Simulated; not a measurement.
## Cu3Sn: work and stress of cleavage

Method: DFT PBE, scalar-relativistic, plane waves, PAW. Settings: plane waves to 420 eV, k-mesh 7×9×4 (Γ-centred), Gaussian smearing 0.15 eV. No spin polarisation. Energies are free energies at this smearing, counted from the undisturbed cell; pressure is positive in compression.

Zero of the scan (relaxed at this level; with this scan's settings it stands at -0.1 GPa; it needn't be the usual structure):

```
CELL_PARAMETERS angstrom
2.78057 -4.81609 0.00000
0.00000 0.00000 -4.36653
8.34172 4.81609 0.00000
ATOMIC_POSITIONS crystal
Cu 0.23358 0.25000 0.82786
Cu 0.73358 0.25000 0.32786
Cu 0.00000 0.75000 0.90572
Cu 0.50000 0.75000 0.40572
Cu 0.73358 0.75000 0.17214
Cu 0.23358 0.75000 0.67214
Cu 0.76642 0.25000 0.82786
Cu 0.26642 0.25000 0.32786
Cu 0.50000 0.25000 0.09428
Cu 0.00000 0.25000 0.59428
Cu 0.26642 0.75000 0.17214
Cu 0.76642 0.75000 0.67214
Sn 0.50000 0.75000 0.91667
Sn 0.00000 0.75000 0.41667
Sn 0.00000 0.25000 0.08333
Sn 0.50000 0.25000 0.58333
```

The cut lies on the cell's a–b face, a (1 0 0) plane (indices in the standard cell, whose axes needn't be the Cartesian ones shown) of area 24.28 Å², between layers 1.61 Å apart. Vector c is lengthened by d along the normal with the atoms' Cartesian places fixed: one unrelaxed cut a cell. The traction is positive where the two halves pull on each other.

```
d (Å) energy (J/m²) traction (GPa)
 0.00           0.00            -0.5
 0.50           0.39            11.8
 1.00           0.95             9.6
 2.00           1.51             2.6
 3.00           1.64             0.5
 6.00           1.68             0.0
```

Problem. What are the work of separation and the cleavage stress, and do they fit the universal binding curve?

Solution. The energy levels off near W ≈ 1.68 J/m² (the traction is down to 0.0 GPa), the energy of the two unrelaxed faces, 0.84 J/m² each on average. The largest sampled traction is 11.8 GPa at d = 0.50 Å, and a parabola through it and its two neighbours peaks at σ_max ≈ 12.7 GPa, d ≈ 0.68 Å. The curve E = W[1 − (1 + d/ℓ)exp(−d/ℓ)] peaks in traction at d = ℓ with σ_max = W/(eℓ); with 1 J/m² per Å = 10 GPa this W and σ_max give ℓ = 0.49 Å. A parabola through that curve at the same three d peaks at 0.64 Å, against 0.68 Å here, a fair fit. Real crystals break at far lower stress, because cracks concentrate it, and on the plane of lowest W, which needn't be this one.

The cut is rigid; relaxing the faces lowers these energies and usually the stresses.

In a metal these slopes depend on the k mesh and the smearing.

Cost: 6 runs of about 21 core-minutes in all, on Arm Neoverse V2 (shared hosts).